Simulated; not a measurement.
Runs of the program on ScS. Symmetry: Fm-3m, No. 225, cubic system. The conventional cell has a = 5.166 Å, b = 5.166 Å, c = 5.166 Å, α = 90.00°, β = 90.00°, γ = 90.00°. Sc (site symmetry m-3m) is surrounded by 6 S at 2.58 Å. S (site symmetry m-3m) has 6 Sc at 2.58 Å as nearest neighbours.

| task | level | cell | k mesh | cutoff (eV) | smearing | basis error allowed | mesh quality | gap on the mesh (eV) | pressure (GPa) | relaxed volume (Å³/atom) |
| --- | --- | --- | --- | --- | --- | --- | --- | --- | --- | --- |
| relaxation of cell and atoms | PBEsol+D3(BJ) | relaxed | 9 × 9 × 9 | - | fermi-dirac 0.05 eV | 0.001 eV/atom | not flagged | - | 0.0 | 16.43 |
| relaxation of cell and atoms | RPBE | relaxed | 9 × 9 × 9 | - | fermi-dirac 0.05 eV | 0.001 eV/atom | not flagged | - | 0.0 | 18.27 |
| single point | PBE | as given | 5 × 5 × 5 | 194 | fermi-dirac 0.04 eV | 0.003 eV/atom | coarse | none | (b) | - |
| single point | PBE | as given | 9 × 9 × 9 | 221 | gaussian 0.018 eV | 0.001 eV/atom | not flagged | none | (a) | - |
| single point | LDA | as given | 9 × 9 × 9 | 221 | gaussian 0.02 eV | 0.001 eV/atom | not flagged | none | -4.4 | - |
| phonons | LDA | as given | 7 × 7 × 7 | 234 | fermi-dirac 0.05 eV | 0.001 eV/atom | coarse | none | - | - |
| band structure | revPBE | as given | 9 × 9 × 9 | 221 | fermi-dirac 0.05 eV | 0.001 eV/atom | not flagged | - | 5.3 | - |

Alike in all rows: potentials or basis all-electron LAPW, scalar-relativistic; no spin polarisation.

**Question.** Fill in the values left out.

**Answer.** (a) 3.1; (b) 3.3.

Caveats: some runs use coarse meshes; the k mesh is thin for a metal, which can move the energy by tens of meV per atom (some runs); a metal's response needs a denser mesh (some runs).

A gap of «none» marks a metal or a gap under the smearing width.

Wall times: PBE single point (2 runs, 2 atoms), 2 to 5.1 s each; LDA single point (2 atoms), 4.9 s; revPBE band structure (2 atoms), 8.9 s; PBEsol+D3(BJ) cell relaxation (2 atoms), 14 s; RPBE cell relaxation (2 atoms), 15 s; LDA phonon run, 18 s. They ran on one thread of Arm Neoverse V1. Launch command: `dft run input.yaml --threads 1 --pin off --max-ram 3072MiB --backend cpu --events-out ev --progress --plain --runs-dir out`. The times give a sense of scale, and aren't a controlled comparison. The hosts were shared, and the program was a development build.
